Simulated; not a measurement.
MnAlGe:

```xyz
6
Lattice="3.9140 0.0000 0.0000 0.0000 3.9140 0.0000 0.0000 0.0000 5.9330" Properties=species:S:1:pos:R:3 pbc="T T T"
Ge    0.0000    1.9570    4.2718
Ge    1.9570    0.0000    1.6612
Mn    1.9570    1.9570    0.0000
Mn    0.0000    0.0000    0.0000
Al    0.0000    1.9570    1.6197
Al    1.9570    0.0000    4.3133
```

Base run:

| Item | Value |
| --- | --- |
| Program | unnamed code |
| Functional | PBEsol |
| Potentials or basis | all-electron LAPW, scalar-relativistic |
| Cutoff | 259 eV (chosen from the basis error) |
| Basis error allowed | 0.002 eV/atom |
| k mesh | 7 × 7 × 5 |
| Occupations | fermi-dirac, width 0.05 eV |
| Spin | collinear spin, ferromagnetic start |
| Starting moments | [0.0, 0.0, 4.0, 4.0, 0.0, 0.0] μB |

Its results: pressure -5.5 GPa; net moment 3.45 μB per cell; site moments Ge -0.06; Mn +1.80; Al -0.02 μB; largest force 0.762 eV/Å.

Question: The run is repeated on the same cell with these changes: functional from PBEsol to LDA. What comes out?

Answer: Pressure -9.4 GPa; net moment 3.36 μB per cell; site moments Ge -0.05; Mn +1.73; Al -0.02 μB; largest force 0.522 eV/Å.

LDA binds more tightly than PBEsol, so the same cell stands under less pressure.

Wall time of the runs with 6 atoms in the input: LDA band structure, 49 s; PBEsol band structure, 51 s. They ran on 4 threads of Arm Neoverse V1. The times give a sense of scale, and aren't a controlled comparison. The hosts were shared with other jobs. The program was a development build.
